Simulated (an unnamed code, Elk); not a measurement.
**Deep levels in NbN**

```
CELL_PARAMETERS angstrom
0.00000 2.19450 2.19450
2.19450 0.00000 2.19450
2.19450 2.19450 0.00000
ATOMIC_POSITIONS crystal
Nb 0.50000 0.50000 0.50000
N 0.00000 0.00000 0.00000
```

Atom numbers follow the list: Nb1, N2.

The cell comes from COD entry 1538667, which wasn't checked; take it as a given geometry.

Computed with Elk 11.2.3 with local patches, DFT, PBE, all-electron APW+lo, Dirac cores, scalar-relativistic bands.

The runs use a Γ-centred 13×13×13 k mesh, Fermi–Dirac smearing of 0.0544 eV, R·Kmax = 8 on the mean sphere radius, lmax = 10, no spin polarisation; the unnamed code's LAPW agrees with Elk's plain run of this crystal in finding no gap (where the two part, Elk's levels and gaps are left out).

Levels are Kohn–Sham eigenvalues in eV below the Fermi level. Cores are solved by the Dirac equation on point nuclei, without Breit or QED terms; the bands are scalar-relativistic. These are initial-state values: measured binding energies are usually larger (except deep s levels of the heaviest atoms), while splittings and shifts carry over better.

N2 (sphere radius 1.55 bohr, 5.86 e inside): 1s 378.09

(1) List the core levels of Nb1.

Shifts from these values (positive: deeper below the Fermi level) under changes of the run:

```json
{"change": "volume scaled by 0.9405", "Nb1 1s (eV)": "-0.22", "Nb1 3d5/2 (eV)": "-0.18", "N2 1s (eV)": "-0.03"}
{"change": "functional LDA", "Nb1 1s (eV)": "-26.94", "Nb1 3d5/2 (eV)": "+0.06", "N2 1s (eV)": "-3.44"}
{"change": "volume scaled by 1.06", "Nb1 1s (eV)": "?", "Nb1 3d5/2 (eV)": "+0.15", "N2 1s (eV)": "+0.02"}
{"change": "volume scaled by 0.97", "Nb1 1s (eV)": "-0.11", "Nb1 3d5/2 (eV)": "-0.09", "N2 1s (eV)": "-0.01"}
{"change": "functional AM05", "Nb1 1s (eV)": "?", "Nb1 3d5/2 (eV)": "+0.02", "N2 1s (eV)": "-2.69"}
{"change": "volume scaled by 1.03", "Nb1 1s (eV)": "+0.10", "Nb1 3d5/2 (eV)": "+0.08", "N2 1s (eV)": "+0.01"}
{"change": "volume scaled by 0.96", "Nb1 1s (eV)": "-0.14", "Nb1 3d5/2 (eV)": "-0.12", "N2 1s (eV)": "-0.02"}
{"change": "volume scaled by 0.99", "Nb1 1s (eV)": "-0.03", "Nb1 3d5/2 (eV)": "-0.03", "N2 1s (eV)": "0.00"}
{"change": "volume scaled by 1.02", "Nb1 1s (eV)": "+0.07", "Nb1 3d5/2 (eV)": "+0.05", "N2 1s (eV)": "+0.01"}
{"change": "volume scaled by 0.94", "Nb1 1s (eV)": "-0.22", "Nb1 3d5/2 (eV)": "-0.18", "N2 1s (eV)": "-0.03"}
{"change": "volume scaled by 0.98", "Nb1 1s (eV)": "-0.07", "Nb1 3d5/2 (eV)": "-0.06", "N2 1s (eV)": "-0.01"}
{"change": "volume scaled by 1.01", "Nb1 1s (eV)": "+0.03", "Nb1 3d5/2 (eV)": "+0.03", "N2 1s (eV)": "0.00"}
{"change": "volume scaled by 1.04", "Nb1 1s (eV)": "+0.13", "Nb1 3d5/2 (eV)": "+0.11", "N2 1s (eV)": "+0.01"}
```

(2) Fill in "Nb1 1s (eV)" for the row "volume scaled by 1.06".

(3) What belongs in the row "functional AM05", column "Nb1 1s (eV)"?

Answers

(1) 1s 18797.9, 2s 2627.2, 2p1/2 2410.8, 2p3/2 2315.0, 3s 436.69, 3p1/2 355.21, 3p3/2 339.70, 3d3/2 195.90, 3d5/2 193.01.

(2) +0.19.

(3) -24.93.

Wall-clock times with 2 atoms in the input: unnamed code, 34 s, on one thread of Arm Neoverse N1 or Arm Neoverse V1 (where recorded). Time covers all that its run computed. Some hosts were shared, so the times are rough. The unnamed code was a development build.
